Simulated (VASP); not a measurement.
**Results of a VASP single-point calculation on AlAs (strained measured structure)**

POSCAR

```
Al As
 1.0000000000000000
     0.0000000000000000    2.8389251754000000    2.9927949199000001
     2.8389251754000000    0.0000000000000000    2.9927949199000001
     2.8389251754000000    2.8389251754000000    0.0000000000000000
 Al  As
   1   1
Cartesian
  0.0000000000000000  0.0000000000000000  0.0000000000000000
  1.4194625877000000  1.4194625877000000  1.4963974599500003
```

| Quantity | Value |
| --- | --- |
| gap between bands v and c | 1.37 eV |
| least direct gap | 1.46 eV |

Band v is the last that the valence electrons fill when counted band by band, and c is the next. Levels in eV from the top of v:

```csv
point,v−1,v,c,c+1
Γ,0.00,0.00,1.46,4.07
X,-1.90,-1.90,1.62,2.51
K,-3.26,-1.89,2.06,4.54
L,-1.08,-0.66,1.77,4.41
W,-3.03,-2.71,4.34,5.32
```

**Question.** Which of these levels of theory gave these results?
A. PBEsol
B. r²SCAN
C. PBE0
D. LDA
E. PBE with spin–orbit coupling
F. PBE
G. HSE06

**Answer.** F.

The INCAR was:

```
LELF = .TRUE.
ENCUT = 520
LCHARG = .TRUE.
GGA = PE
NSW = 0
SIGMA = 0.02
NELM = 120
LREAL = .FALSE.
PREC = Accurate
ISIF = 2
ISMEAR = -1
IBRION = -1
EDIFF = 1E-7
NBANDS = 11
LWAVE = .FALSE.
LASPH = .TRUE.
```

Timing: the PBE single point behind this (2 atoms in its input) needed 34 s on one MPI rank of Intel Xeon Platinum 8488C. The command was `mpirun -np 1 vasp_std`. The host was shared with other jobs, which can slow a run.
